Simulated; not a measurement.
## HgBr (Kuzminite): the effect of functional

HgBr (Kuzminite):

```xyz
4
Lattice="-2.3607 2.3607 5.6332 2.3607 -2.3607 5.6332 2.3607 2.3607 -5.6332" Properties=species:S:1:pos:R:3 pbc="T T T"
Hg    0.0000    0.0000    9.9594
Hg    0.0000    0.0000    1.3069
Br    0.0000    0.0000    7.3569
Br    0.0000    0.0000    3.9094
```

The cell isn't the ideal one: volume scaled by 1.04.

Alike in all runs:

```yaml
Program: an electronic-structure code
Task: single point
Potentials_or_basis: all-electron LAPW, scalar-relativistic
Basis_error_allowed: 0.002 eV/atom
k_mesh: 8 × 8 × 8
Occupations: fermi-dirac, width 0.05 eV
Spin: no spin polarisation
```

| functional | cutoff | gap on the mesh (eV) | pressure (GPa) | largest force (eV/Å) |
| --- | --- | --- | --- | --- |
| LDA | 290 eV (chosen from the basis error) | 1.79 | -3.5 | 0.38 |
| PBEsol | 290 eV (chosen from the basis error) | 1.86 | -1.7 | 0.30 |
| r2SCAN | 291 eV (chosen from the basis error) | ? | ? | ? |

Q: What does the run with functional r2SCAN give?

A: gap on the mesh 2.24 eV; pressure -0.5 GPa; largest force 0.26 eV/Å.


A k mesh can miss the band edges.

Wall-clock times with 4 atoms in the input: LDA single point, 49 s; PBEsol single point, 54 s; r2SCAN single point, 73 s. They ran on 2 threads of Intel Xeon Platinum 8375C (Ice Lake). Each time covers all that its run computed. The hosts were shared, and the program was a development build.
